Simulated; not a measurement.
**Yb4Cu17Ni4: frames of a relaxation, Cu_i, charge +0, atoms relaxed at the host's cell**

Computed with a plane-wave PAW code (scalar-relativistic, PAW set soft_2): PBE, no spin polarisation, 420 eV cutoff, k-mesh 3×3×3.

Positions in Å and forces in eV/Å; free energies count from the last frame.

```
25
Lattice="6.999 0.000 0.000 0.000 -6.999 0.000 0.000 0.000 -6.999" Properties=species:S:1:pos:R:3:forces:R:3 pbc="T T T" step=1 dE=14.848eV
Cu    2.632   -6.131   -0.867    0.016   -0.049   -0.074
Cu    6.131   -2.632   -0.867    0.018   -0.005    0.000
Cu    6.131   -6.131   -4.367   -0.017    0.012    0.025
Cu    2.620   -2.571   -4.314   -3.257   11.008    6.741
Cu    2.632   -0.867   -6.131    0.003    0.006   -0.032
Cu    6.131   -4.367   -6.131   -0.132    0.028    0.024
Cu    6.131   -0.867   -2.632   -0.020   -0.003    0.000
Cu    2.632   -4.367   -2.632   -0.230   -0.091    0.440
Cu    4.367   -6.131   -6.131    0.123   -0.197   -0.175
Cu    0.867   -2.632   -6.131   -0.072    0.092   -0.036
Cu    0.867   -6.131   -2.632   -0.007    0.023    0.030
Cu    4.367   -2.632   -2.632    0.165    0.032    0.059
Cu    4.367   -0.867   -0.867    0.023    0.041    0.003
Cu    0.867   -4.367   -0.867   -0.086    0.010   -0.061
Cu    0.867   -0.867   -4.367   -0.184    0.141    0.026
Cu    4.261   -4.374   -4.402   29.268   -7.910   19.554
Ni    1.750   -1.750   -1.750   -0.025    0.025   -0.048
Ni    5.249   -5.249   -1.750    0.037   -0.038    0.003
Ni    5.249   -1.750   -5.249   -0.022   -0.034   -0.039
Ni    1.781   -5.320   -5.168   -8.632   -8.600    0.252
Yb    0.000    0.000    0.000   -0.025   -0.037   -0.018
Yb    3.482   -3.488   -0.058    2.666    3.227  -10.445
Yb    3.499    0.000   -3.499    0.106    0.060    0.127
Yb    0.000   -3.499   -3.499   -0.075   -0.047   -0.021
Cu    3.038   -4.032   -5.240  -19.640    2.307  -16.335
```

```
25
Lattice="6.999 0.000 0.000 0.000 -6.999 0.000 0.000 0.000 -6.999" Properties=species:S:1:pos:R:3:forces:R:3 pbc="T T T" step=5 dE=0.292eV
Cu    2.618   -6.100   -0.854   -0.023    0.032    0.052
Cu    6.216   -2.618   -0.878    0.135   -0.032   -0.057
Cu    6.064   -6.191   -4.355   -0.060   -0.088    0.017
Cu    2.669   -2.340   -4.171    0.230    0.153    0.080
Cu    2.637   -0.844   -6.130    0.015   -0.024    0.003
Cu    6.168   -4.367   -6.138   -0.024    0.005    0.008
Cu    6.145   -0.845   -2.603   -0.018   -0.004   -0.057
Cu    2.686   -4.319   -2.624    0.070    0.086   -0.079
Cu    4.352   -6.056   -6.137    0.010    0.096    0.031
Cu    0.936   -2.636   -6.139    0.097    0.016    0.020
Cu    0.878   -6.122   -2.651   -0.011   -0.018    0.081
Cu    4.465   -2.542   -2.649    0.119    0.130   -0.123
Cu    4.382   -0.785   -0.874   -0.045    0.128   -0.053
Cu    0.908   -4.374   -0.857    0.031   -0.019    0.048
Cu    0.781   -0.944   -4.350   -0.116   -0.117    0.031
Cu    4.632   -4.306   -4.211    0.414    0.184    0.184
Ni    1.777   -1.704   -1.786   -0.040    0.048   -0.006
Ni    5.297   -5.216   -1.801    0.047   -0.031   -0.013
Ni    5.216   -1.779   -5.218    0.047    0.043    0.055
Ni    1.227   -5.834   -5.238   -0.479   -0.402   -0.141
Yb   -0.058   -0.053   -0.058   -0.056   -0.052   -0.070
Yb    3.649   -3.350   -0.250    0.214    0.175   -0.051
Yb    3.489    0.120   -3.487    0.004    0.110   -0.003
Yb    0.113   -3.521   -3.490    0.107   -0.001    0.003
Cu    2.674   -4.300   -5.237   -0.668   -0.416    0.039
```

```
25
Lattice="6.999 0.000 0.000 0.000 -6.999 0.000 0.000 0.000 -6.999" Properties=species:S:1:pos:R:3:forces:R:3 pbc="T T T" step=14 dE=0.000eV
Cu    2.598   -6.124   -0.883    0.002    0.001   -0.002
Cu    6.167   -2.686   -0.892    0.003   -0.002    0.002
Cu    6.139   -6.136   -4.434   -0.002    0.002    0.003
Cu    2.790   -2.337   -4.255   -0.002   -0.003   -0.003
Cu    2.607   -0.843   -6.171    0.000    0.000    0.002
Cu    6.155   -4.391   -6.172    0.000    0.000    0.002
Cu    6.151   -0.847   -2.729    0.003    0.002    0.001
Cu    2.779   -4.219   -2.408   -0.001   -0.001   -0.003
Cu    4.325   -6.070   -6.126    0.000    0.001    0.000
Cu    0.928   -2.673   -6.126    0.000    0.000    0.000
Cu    0.916   -6.082   -2.718    0.001    0.001   -0.002
Cu    4.463   -2.534   -2.574    0.000    0.000   -0.001
Cu    4.312   -0.831   -0.892   -0.001    0.002    0.002
Cu    0.874   -4.400   -0.884    0.001    0.003   -0.002
Cu    0.861   -0.858   -4.434    0.003   -0.002    0.003
Cu    4.661   -4.207   -4.255   -0.003   -0.002   -0.003
Ni    1.906   -1.717   -1.763    0.001    0.001   -0.001
Ni    5.281   -5.092   -1.763    0.001    0.001   -0.001
Ni    5.285   -1.711   -5.128   -0.001   -0.001    0.002
Ni    1.167   -5.830   -5.821    0.012    0.011    0.006
Yb   -0.173   -0.172   -0.221   -0.001    0.000    0.001
Yb    3.586   -3.411    0.079   -0.002   -0.002    0.004
Yb    3.565    0.150   -3.469   -0.006    0.005   -0.003
Yb    0.149   -3.433   -3.470    0.005   -0.006   -0.004
Cu    2.430   -4.569   -4.679   -0.011   -0.011   -0.002
```

Caveats: 4f shell without a U, which puts 4f levels too near the Fermi level; a metal with Cr, Mn, Fe, Co or Ni was run without spin, and may be magnetic.

Wall time of the runs: PBE single point (24 atoms), 15 s; PBE cell relaxation (6 atoms), 20 s; PBE relaxation (25 atoms), 16 min. They ran on 8 threads of Arm Neoverse V2. Launch command: `dft run input.yaml --threads 8 --pin off --max-ram 14336MiB --backend cpu --events-out ev --progress --plain --runs-dir out`. Each time covers all that its run computed. The machines were shared, and the program was a development build.
